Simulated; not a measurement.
# BaPbO3 (Pm-3m): further runs, part 2 of 2

Earlier steps stand in the parts before.

### 3 Relaxation of cell and atoms, r2SCAN, target pressure 2 GPa, at which the enthalpy is minimised

The input, input.yaml:

```yaml
crystal:
  lattice:
    - [4.362221, 0.0, 0.0]
    - [0.0, 4.362221, 0.0]
    - [0.0, 0.0, 4.362221]
  atoms:
    - { symbol: Pb, position: [0.0, 0.0, 0.0] }
    - { symbol: Ba, position: [0.5, 0.5, 0.5] }
    - { symbol: O, position: [0.5, 0.0, 0.0] }
    - { symbol: O, position: [0.0, 0.0, 0.5] }
    - { symbol: O, position: [0.0, 0.5, 0.0] }
hamiltonian:
  xc: r2scan
  pseudopotentials: { kind: paw }
kpoints:
  mp_grid: { grid: [6, 6, 6] }
scf:
  occupations: { method: fermi_dirac, width: 0.05 }
output:
  forces: true
  stress: true
  eigenvalues: true
relax:
  f_tol: 0.01
  max_steps: 40
  cell: { stress_tol: 0.05, p_target: 2.0 }
```

Potentials or basis: built-in PAW.

The run is started by

```
$ dft run input.yaml --threads 2 --pin off --max-ram 5632MiB --backend cpu --events-out ev --progress --plain --runs-dir out
```

Output:

```text
Warning: RAYON_NUM_THREADS=2 ignored (pool sized by the plan → 2); use --threads N
Engine: dft, x86_64-unknown-linux-gnu
Pseudopotentials: kind: paw
Pseudopotential: Pb, paw, valence charge 14, recommended cutoff 500 eV (meta_gga), Pb.paw
Pseudopotential: Ba, paw, valence charge 10, recommended cutoff 500 eV (meta_gga), Ba.paw
Pseudopotential: O, paw, valence charge 6, recommended cutoff 500 eV (meta_gga), O.paw
Functional definition: r2SCAN
  parameter k0 = 0.174
  parameter k1 = 0.065
  parameter a1 = 4.9479
  exchange = r2scan_x(k0 = k0, k1 = k1, a1 = a1)
  correlation = r2scan_c
Crystal: 5 atoms, lattice volume = 83.009 Å³
Basis set: ecut = 500 eV, 2103 PW (Γ), exchange–correlation on 128×128×128 points (64 copies of the dense FFT grid, shifted against one another)
Bands: 26, of which v1, the nominal top of the filled ones, is band 21 counted from 1 (20 counted from 0)
Symmetry: 48 space group operations
Space group: Pm-3m (ITA 221), of the structure as read, at distance tolerance 4.4e-5 Å
k-points: 20 of 216
Non-local potential: Pb, projectors of the file, l = 0: 2, l = 1: 2, l = 2: 2, l = 3: 2
Non-local potential: Ba, projectors of the file, l = 0: 3, l = 1: 2, l = 2: 2, l = 3: 2
Non-local potential: O, projectors of the file, l = 0: 2, l = 1: 2, l = 2: 1
[... 99 lines left out ...]
  atom   4  O     -0.00000000     0.00000000    -0.00000000
  atom   5  O      0.00000000    -0.00000000     0.00000000
  max |Σ_I F_I| component: 9.73e-30 eV/Å
--- Stress (GPa, compression-positive) ---
        2.007462       0.000000       0.000000
        0.000000       2.007462       0.000000
        0.000000       0.000000       2.007462
  P = ⅓ Tr σ = 2.0075 GPa (20.075 kbar)
--- Band table (eV; the first three rows and the last of 20) ---
  k-point 0: bands = ["-16.9618", "-9.5667", "-9.5667", "-9.4111", "-6.4790", "-6.4790", "-6.4790", "-4.2151", "-4.2151", "-1.7211", "-1.7211", "-1.7211", "4.8266", "4.8266", "4.8266", "7.8480", "7.9641", "7.9641", "7.9641", "8.3742", "8.3742", "8.3742", "14.2785", "14.2785", "16.4629", "16.6920"]
  k-point 1: bands = ["-16.9496", "-9.5642", "-9.5287", "-9.2736", "-6.4918", "-6.4918", "-6.4787", "-4.6879", "-4.2134", "-1.6857", "-1.6857", "-1.6557", "4.5192", "4.8225", "4.8225", "7.4761", "7.8157", "7.9211", "7.9211", "8.3171", "8.3171", "9.6006", "14.6521", "14.6864", "16.7398", "16.9541"]
  k-point 2: bands = ["-16.9251", "-9.5843", "-9.5592", "-8.7241", "-6.5169", "-6.5169", "-6.4780", "-5.7111", "-4.2101", "-1.6134", "-1.6134", "-1.5671", "4.1726", "4.8002", "4.8002", "7.0796", "7.5486", "7.8716", "7.8716", "8.1954", "8.1954", "11.7083", "15.4393", "15.6014", "16.8441", "17.5148"]
  k-point 19: bands = ["-16.8480", "-8.2829", "-8.2829", "-8.2829", "-6.9756", "-6.9756", "-6.5867", "-6.5867", "-6.5867", "-1.9731", "-1.9731", "-1.9731", "-0.3202", "7.5970", "7.5970", "7.5970", "8.8988", "8.8988", "8.8988", "9.1501", "9.1501", "14.5483", "14.5483", "14.5483", "16.6478", "18.5704"]
--- Relaxed structure (4 steps of the walk, 4 accepted, 1 SCFs on fresh bases) ---
  F+E_penalty+E_count = -19592.74008388 eV   max|allowed force component| = 1.909e-29 eV/Å   (the final SCF, on the basis selected at the relaxed cell)
  cell:  # Å, volume = 77.7749 Å³
    - [4.268543848845386, -7.866721660862966e-34, -1.300002712461384e-33]
    - [-7.866721660862966e-34, 4.268543848845386, 0.0]
    - [-1.0432120532097526e-33, 1.2839532962581572e-34, 4.268543848845386]
  atoms:
    - { symbol: Pb, position: [7.358369144009855e-36, -5.8866953153347096e-36, 1.655633057438432e-36] }
    - { symbol: Ba, position: [0.49999999999999994, 0.49999999999999994, 0.49999999999999994] }
    - { symbol: O, position: [0.49999999999999994, 9.197961429582027e-38, -6.438573001199635e-37] }
    - { symbol: O, position: [1.8395922859620562e-36, 2.8513680433657193e-36, 0.49999999999999994] }
    - { symbol: O, position: [4.598980714997672e-36, 0.49999999999999994, 1.1957349859294293e-36] }
```

It took 5.9 s on 2 threads of AMD EPYC 9R45 (Zen 5), shared host; peak memory 0.62 GiB.

What came out:

```yaml
Free_energy: -19592.7401 eV
Relaxed_volume: 15.55 Å³/atom
Relaxed_cell: a = 4.269 Å, b = 4.269 Å, c = 4.269 Å, α = 90.00°, β = 90.00°, γ = 90.00°
Space_group_after_relaxing_to_0.05_Å: Pm-3m (No. 221)
Energy_change_on_relaxing_the_enthalpy_is_what_falls: -12.1 meV/atom
Ionic_steps: 5
Pressure_after_relaxing: 2.0 GPa
Band_gap_on_the_k_mesh: none (metal or under the smearing width)
```

Step by step:
| step | energy change (eV) | largest force (eV/Å) | volume (Å³) |
| --- | --- | --- | --- |
| 1 | 0.0000 | 0.0000 | 83.01 |
| 2 | -0.0084 | 0.0000 | 75.57 |
| 3 | -0.0655 | 0.0000 | 78.08 |
| 4 | -0.0622 | 0.0000 | 77.77 |
| 5 | -0.0606 | 0.0000 | 77.77 |

Final structure:
```
Pb Ba O
1.0
     4.26854    0.00000    0.00000
     0.00000    4.26854    0.00000
     0.00000    0.00000    4.26854
Pb Ba O
1 1 3
Cartesian
  0.0000 0.0000 0.0000
  2.1343 2.1343 2.1343
  2.1343 0.0000 0.0000
  0.0000 0.0000 2.1343
  0.0000 2.1343 0.0000
```

Caveat: the plane-wave basis is chosen anew once the cell has moved, so the energies of steps on either side of that aren't comparable; the PAW data sets come from PBE, with cores solved anew for the run's functional, which leaves a small shift of forces and pressure. Spin-orbit coupling is left out, which matters for the levels of Ba, Pb.

### 4 Relaxation of cell and atoms, r2SCAN, target pressure 5 GPa, at which the enthalpy is minimised

Changes to input.yaml since step 3:

```diff
@@ -25,2 +25,2 @@
   max_steps: 40
-  cell: { stress_tol: 0.05, p_target: 2.0 }
+  cell: { stress_tol: 0.05, p_target: 5.0 }
```

The run is started by

```
$ dft run input.yaml --threads 2 --pin off --max-ram 5632MiB --backend cpu --events-out ev --progress --plain --runs-dir out
```

It took 6 s on 2 threads of AMD EPYC 9R45 (Zen 5), shared host; peak memory 0.61 GiB.

Results (log left out):

| Property | Result |
| --- | --- |
| Free energy | -19592.7042 eV |
| Relaxed volume | 15.22 Å³/atom |
| Relaxed cell | a = 4.238 Å, b = 4.238 Å, c = 4.238 Å, α = 90.00°, β = 90.00°, γ = 90.00° |
| Space group after relaxing (to 0.05 Å) | Pm-3m (No. 221) |
| Energy change on relaxing (the enthalpy is what falls) | -4.9 meV/atom |
| Ionic steps | 5 |
| Pressure after relaxing | 5.0 GPa |
| Band gap on the k mesh | none (metal or under the smearing width) |

The path:
| step | energy change (eV) | largest force (eV/Å) | volume (Å³) |
| --- | --- | --- | --- |
| 1 | 0.0000 | 0.0000 | 83.01 |
| 2 | 0.1612 | 0.0000 | 72.62 |
| 3 | -0.0439 | 0.0000 | 76.74 |
| 4 | -0.0269 | 0.0000 | 76.12 |
| 5 | -0.0247 | 0.0000 | 76.12 |

Final structure:
```
CELL_PARAMETERS angstrom
4.23797 0.00000 0.00000
0.00000 4.23797 0.00000
0.00000 0.00000 4.23797
ATOMIC_POSITIONS crystal
Pb 0.00000 0.00000 0.00000
Ba 0.50000 0.50000 0.50000
O 0.50000 0.00000 0.00000
O 0.00000 0.00000 0.50000
O 0.00000 0.50000 0.00000
```

Levels at points of the mesh, in eV from the Fermi level:
| k point | band 17 | band 18 | band 19 | band 20 | band 21 | band 22 | band 23 | band 24 | band 25 | band 26 |
| --- | --- | --- | --- | --- | --- | --- | --- | --- | --- | --- |
| (0.00, 0.00, 0.00) | -1.43 | -1.43 | -1.27 | -0.99 | -0.99 | -0.99 | 4.94 | 4.94 | 7.27 | 7.41 |
| (0.00, 0.00, -0.50) | -1.99 | -1.52 | -1.52 | -1.25 | -1.25 | 3.80 | 6.59 | 6.85 | 7.62 | 8.55 |
| (0.00, -0.50, -0.50) | -1.77 | -1.57 | -1.57 | -0.51 | -0.14 | 5.77 | 7.42 | 7.52 | 8.52 | 8.52 |
| (-0.50, -0.50, -0.50) | -0.47 | -0.47 | -0.47 | -0.13 | -0.13 | 5.28 | 5.28 | 5.28 | 7.59 | 9.35 |

Caveat: the plane-wave basis is chosen anew once the cell has moved, so the energies of steps on either side of that aren't comparable; the PAW data sets come from PBE, with cores solved anew for the run's functional, which leaves a small shift of forces and pressure.

### 5 Relaxation of cell and atoms, r2SCAN, target pressure 10 GPa, at which the enthalpy is minimised

Changes to input.yaml since step 4:

```diff
@@ -22,2 +22,6 @@
   eigenvalues: true
+  write_density: true
+  write_potential: true
+  elf: true
+  volumetric_format: npy
 relax:
@@ -25,2 +29,2 @@
   max_steps: 40
-  cell: { stress_tol: 0.05, p_target: 5.0 }
+  cell: { stress_tol: 0.05, p_target: 10.0 }
```

The run is started by

```
$ dft run input.yaml --threads 2 --pin off --max-ram 5632MiB --backend cpu --events-out ev --progress --plain --runs-dir out
```

Wall time 6.5 s (2 threads of AMD EPYC 9R45 (Zen 5), shared host); peak memory 0.62 GiB.

It converged, with:

* Free energy: -19592.5942 eV
* Relaxed volume: 14.75 Å³/atom
* Relaxed cell: a = 4.193 Å, b = 4.193 Å, c = 4.193 Å, α = 90.00°, β = 90.00°, γ = 90.00°
* Space group after relaxing (to 0.05 Å): Pm-3m (No. 221)
* Energy change on relaxing (the enthalpy is what falls): +17.1 meV/atom
* Ionic steps: 5
* Pressure after relaxing: 10.0 GPa
* Band gap on the k mesh: none (metal or under the smearing width)

Step by step:
| step | energy change (eV) | largest force (eV/Å) | volume (Å³) |
| --- | --- | --- | --- |
| 1 | 0.0000 | 0.0000 | 83.01 |
| 2 | 0.2641 | 0.0000 | 71.45 |
| 3 | 0.0503 | 0.0000 | 74.29 |
| 4 | 0.0820 | 0.0000 | 73.74 |
| 5 | 0.0853 | 0.0000 | 73.74 |

Final structure:
```
CELL_PARAMETERS angstrom
4.19345 0.00000 0.00000
0.00000 4.19345 0.00000
0.00000 0.00000 4.19345
ATOMIC_POSITIONS crystal
Pb 0.00000 0.00000 0.00000
Ba 0.50000 0.50000 0.50000
O 0.50000 0.00000 0.00000
O 0.00000 0.00000 0.50000
O 0.00000 0.50000 0.00000
```

Levels at points of the mesh, in eV from the Fermi level:
```
              k point  band 19  band 20  band 21  band 22  band 23  band 24
   (0.00, 0.00, 0.00)    -1.12    -1.12    -1.12    -1.04     4.86     4.86
  (0.00, 0.00, -0.50)    -1.70    -1.39    -1.39     4.03     6.59     6.90
 (0.00, -0.50, -0.50)    -1.71    -0.65    -0.14     6.03     7.50     7.54
(-0.50, -0.50, -0.50)    -0.60    -0.13    -0.13     5.28     5.28     5.28
```

Caveat: the plane-wave basis is chosen anew once the cell has moved, so the energies of steps on either side of that aren't comparable; the PAW data sets come from PBE, with cores solved anew for the run's functional, which leaves a small shift of forces and pressure. Spin-orbit coupling is left out, which matters for the levels of Ba, Pb.

### 6 The runs side by side

| cell | target pressure (GPa) | gap on the mesh (eV) | pressure (GPa) |
| --- | --- | --- | --- |
| relaxed | 0 | none | 0.0 |
| relaxed to 2 GPa | 2 | none | 2.0 |
| relaxed to 5 GPa | 5 | none | 5.0 |
| relaxed to 10 GPa | 10 | none | 10.0 |

Alike in all rows: task relaxation of cell and atoms; level r2SCAN; potentials or basis built-in PAW; no spin polarisation; k mesh 6 × 6 × 6; cutoff (eV) 500; smearing fermi-dirac 0.05 eV.

Caveats: the plane-wave basis is chosen anew once the cell has moved, so the energies of steps on either side of that aren't comparable; the PAW data sets come from PBE, with cores solved anew for the run's functional, which leaves a small shift of forces and pressure.

Total energies depend on the potentials used, so only differences within one code and one set of settings carry meaning.
